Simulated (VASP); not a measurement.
Set up this calculation in VASP 6.6.1, as the native input.

```
Task                               : single point
Functional                         : HSE06
Potentials or basis                : VASP PAW PBE potentials, release 64 (Si, C)
Cutoff                             : 450 eV
k mesh                             : 2 × 2 × 2
Occupations                        : gaussian, width 0.03 eV
Spin                               : collinear spin, ferromagnetic start
Starting moments                   : [0.0, 0.0, 0.0, 0.0, 0.0, 0.0, 0.0, 0.0, 0.0, 0.0, 0.0, 0.5, 0.5, 0.5, 0.0, 0.0, 0.0, 0.0, 0.0, 0.5, 0.0, 0.0, 0.0] μB
Fixed moment                       : 2 μB
Dq                                 : 0
Grid for exact exchange (PRECFOCK) : Fast
Screening parameter                : 0.2 1/A
Further INCAR settings             : LREAL = Auto; ALGO = Damped; EDIFF = 0.0001; NBANDS = 67; ISYM = -1
```

Si11C12 (a cell with a defect):

```
Si C
1.0
     0.00000    6.53700    6.53700
     4.35800    0.00000    4.35800
     4.35800    4.35800    0.00000
Si C
11 12
Direct
  0.99687 0.99515 0.50575
  0.99673 0.50353 0.99770
  0.99659 0.50294 0.50576
  0.33652 0.99899 0.00075
  0.33807 0.99767 0.49751
  0.33795 0.49567 0.99981
  0.33374 0.49918 0.50118
  0.67432 0.99557 0.99753
  0.66736 0.99864 0.50251
  0.66723 0.50044 0.00099
  0.66820 0.49842 0.50059
  0.09349 0.14087 0.14304
  0.09381 0.13759 0.58227
  0.09375 0.57966 0.14039
  0.08360 0.62371 0.62623
  0.42634 0.11955 0.12142
  0.41559 0.12470 0.62820
  0.41544 0.62637 0.12683
  0.41821 0.62323 0.62532
  0.72675 0.13698 0.13911
  0.75078 0.12387 0.62533
  0.75062 0.62339 0.12610
  0.74913 0.62509 0.62742
```

These files were run (other wordings do the same):

POSCAR

```
Si11C12                                 
1.0
    0.0000000000      6.5370000000      6.5370000000
    4.3580000000      0.0000000000      4.3580000000
    4.3580000000      4.3580000000      0.0000000000
  Si              C             
    11    12
Direct
     0.9968692440801695    0.9951490724933190    0.5057527177505334
     0.9967334426166387    0.5035306479267452    0.9976973947195144
     0.9965856238222887    0.5029421525083799    0.5057553416707807
     0.3365235151065154    0.9989900543797848    0.0007506781005101
     0.3380673467700349    0.9976687676058408    0.4975079330236257
     0.3379467258929407    0.4956693825196005    0.9998126122270111
     0.3337396469971626    0.4991828806439948    0.5011793388947571
     0.6743151257471692    0.9955719077151673    0.9975279576616214
     0.6673604214335664    0.9986385592248826    0.5025112334481332
     0.6672304384142678    0.5004403127797266    0.0009889322326897
     0.6681955011010676    0.4984153471013384    0.5005862918866797
     0.0934854443121961    0.1408729953202763    0.1430438561394289
     0.0938081654599907    0.1375863276294239    0.5822735991529897
     0.0937485586248868    0.5796558538772630    0.1403943112913090
     0.0835964685791536    0.6237143794480137    0.6262280787023251
     0.4263381177884896    0.1195483300632667    0.1214217732428864
     0.4155903675613217    0.1246996075014488    0.6282049458986849
     0.4154426983103571    0.6263733188143499    0.1268308017234762
     0.4182069313657698    0.6232290709199264    0.6253227309109862
     0.7267502529547772    0.1369847574718221    0.1391105463918316
     0.7507787304676709    0.1238688558038205    0.6253320548206140
     0.7506198728520415    0.6233922354545114    0.1260962842152466
     0.7491293597415289    0.6250911827970885    0.6274185858943752
```

INCAR.step1

```
SYSTEM = Si11C12
ALGO     = Normal         ! electronic algorithm
EDIFF    = 1E-5           ! SCF threshold, eV
ENCUT    = 450            ! plane-wave cutoff, eV
GGA      = PE             ! functional
ISIF     = 2              ! what is computed and relaxed
ISMEAR   = 0              ! smearing method
ISPIN    = 2              ! spin polarisation
ISYM     = -1           
KPAR     = 2            
LASPH    = .TRUE.         ! aspherical terms in the spheres
LCHARG   = .FALSE.        ! write CHGCAR
LORBIT   = 11             ! projections on sites
LREAL    = Auto         
LWAVE    = .TRUE.         ! write WAVECAR
MAGMOM   = 0 0 0 0 0 0 0 0 0 0 0 0.5 0.5 0.5 0 0 0 0 0 0.5 0 0 0 ! initial moments
NBANDS   = 67             ! bands
NELM     = 70             ! most SCF steps
NKRED    = 2            
NUPDOWN  = 2              ! fixed moment
PREC     = Accurate       ! precision mode
SIGMA    = 0.03           ! smearing width, eV
TIME     = 0.4
```

INCAR.step2

```
SYSTEM = Si11C12
ALGO     = Damped         ! electronic algorithm
EDIFF    = 1E-4           ! SCF threshold, eV
ENCUT    = 450            ! plane-wave cutoff, eV
GGA      = PE             ! functional
HFSCREEN = 0.2            ! screening, 1/A
ISIF     = 2              ! what is computed and relaxed
ISMEAR   = 0              ! smearing method
ISPIN    = 2              ! spin polarisation
ISTART   = 1            
ISYM     = -1           
KPAR     = 2            
LASPH    = .TRUE.         ! aspherical terms in the spheres
LCHARG   = .FALSE.        ! write CHGCAR
LHFCALC  = .TRUE.         ! exact exchange
LORBIT   = 11             ! projections on sites
LREAL    = Auto         
LWAVE    = .FALSE.        ! write WAVECAR
MAGMOM   = 0 0 0 0 0 0 0 0 0 0 0 0.5 0.5 0.5 0 0 0 0 0 0.5 0 0 0 ! initial moments
NBANDS   = 67             ! bands
NELM     = 70             ! most SCF steps
NKRED    = 2            
NUPDOWN  = 2              ! fixed moment
PREC     = Accurate       ! precision mode
PRECFOCK = Fast         
SIGMA    = 0.03           ! smearing width, eV
TIME     = 0.4
```

KPOINTS

```
k-points
0
G
  2 2 2
  0 0 0
```

Potentials or basis: VASP PAW PBE potentials, release 64 (Si, C).

Launch:

```console
$ cat potpaw_PBE.64/Si/POTCAR potpaw_PBE.64/C/POTCAR > POTCAR
$ cp INCAR.step1 INCAR
$ mpirun -np 4 vasp_std > vasp.out
$ cp INCAR.step2 INCAR
$ mpirun -np 4 vasp_std > vasp.out
```

Results of the run:

The largest force is 0.230 eV/Å, the net moment is 2.00 μB per cell and the site moments are Si -0.01, +0.01, -0.00; C +0.04, +0.23, +0.01, +0.06, +0.03, +0.00, +0.37 μB. The valence electrons inside the program's atomic spheres are Si 1.74, 1.73, 1.72, 1.70; C 2.45, 2.57, 2.55, 2.49, 2.56.

Caveat: the k mesh is coarse (spacing up to 0.62 Å⁻¹), so the values aren't converged, least of all with exact exchange; the PAW data sets were made with another functional, which shifts forces and pressure a little; the total moment is fixed, so each spin has its own Fermi level.

Run time: 11 min on 4 MPI ranks on Intel(R) Xeon(R) Platinum 8488C (Sapphire Rapids), on a shared host, peak memory 0.61 GiB a rank.
